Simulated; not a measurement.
**PIr2: a hydrostatic pressure series**

One table from this session's results is given with a row withheld; the runs are named, their logs left out.

Program: an electronic-structure code. Level of theory: DFT r2SCAN, scalar-relativistic, plane waves, PAW. These are calculated values, not measurements.

1 further run of the same task is left out (set aside as unsound or not needed).

### The structure to begin with

It takes space group Fm-3m (No. 225, cubic). The conventional cell has a = 5.548 Å, b = 5.548 Å, c = 5.548 Å, α = 90.00°, β = 90.00°, γ = 90.00°. Around P (site symmetry m-3m) lie 8 Ir at 2.40 Å. Ir (site symmetry -43m) has 4 P at 2.40 Å in its first shell of neighbours.

Structure file:

```
P Ir
1.0
     0.00000    2.77385    2.77385
     2.77385    0.00000    2.77385
     2.77385    2.77385    0.00000
P Ir
1 2
Direct
  0.00000 0.00000 0.00000
  0.25000 0.25000 0.25000
  0.75000 0.75000 0.75000
```

This cell was relaxed beforehand with the same method: volume 14.23 Å³/atom, gap on the mesh none (metal).

The first run:

Contents of input.yaml:

```yaml
crystal:
  lattice:
    - [0.0, 2.7828524561, 2.7828524561]
    - [2.7828524561, 0.0, 2.7828524561]
    - [2.7828524561, 2.7828524561, 0.0]
  atoms:
    - { symbol: P, position: [0.0, 0.0, 0.0] }
    - { symbol: Ir, position: [0.25, 0.25, 0.25] }
    - { symbol: Ir, position: [0.75, 0.75, 0.75] }
basis:
  ecutwfc: 500
kpoints:
  mp_grid: { grid: [14, 14, 14] }
hamiltonian:
  xc: r2scan
scf:
  occupations: { method: gaussian, width: 0.1 }
output:
  forces: true
  stress: true
  eigenvalues: true
relax:
  adjacent_minimum: "off"
  f_tol: 0.008
  max_steps: 50
  cell: { stress_tol: 0.08, p_target: -1.0 }
```

On the command line:

```console
> dft run input.yaml --threads 1 --pin off --max-ram 2560MiB --backend cpu --events-out ev --progress --plain --runs-dir out
```

Among the steps run: -1 GPa; Relaxing at 1 GPa; Target pressure 4 GPa; 12 GPa; Relaxing at 25 GPa; 50 GPa; Target pressure 90 GPa.

One of the session's tables, all rows but one given; the rest of the session is left out.

Lengths are those of the vectors of the cell that was run:

```
P (GPa)  V (Å³/atom)  a (Å)  b (Å)  c (Å)  ΔH (eV/atom)
     -1        14.28  3.927  3.927  3.927        -0.089
      0        14.23  3.923  3.923  3.923         0.000
      1        14.18  3.919  3.919  3.919         0.089
      4        14.04  3.906  3.906  3.906         0.353
     12            ?      ?      ?      ?             ?
     25        13.27  3.832  3.832  3.832         2.140
     50        12.58  3.765  3.765  3.765         4.154
     90        11.78  3.683  3.683  3.683         7.190
```

Estimate the missing values for P (GPa) = 12.

Worked estimate for «V (Å³/atom)». A straight line through the neighbours (4, 14.04) and (25, 13.27) gives 14.04 + (13.27 − 14.04) × (12 − 4) / (25 − 4) = 13.75; a parabola fitted to 4 rows on both sides gives 13.73.

The run gave: V (Å³/atom): 13.72; a (Å): 3.875; b (Å): 3.875; c (Å): 3.875; ΔH (eV/atom): 1.046. In «V (Å³/atom)» the line misses by +0.03 and the parabola by +0.01.

ΔH is E + PV over the energy at zero pressure; a, b and c are the vectors of the computed cell. 

Limits of these values: Other structures may take over in this range; these runs cannot find them.

Run times: 8 timed runs behind this (inputs of 3 atoms) needed 15 to 42 s of wall time each (median 27 s), on one thread of Arm Neoverse V2 or Intel Xeon Platinum 8488C (Sapphire Rapids). Of these: r2SCAN cell relaxation, 42 s. The hosts were shared, and the program was a development build.
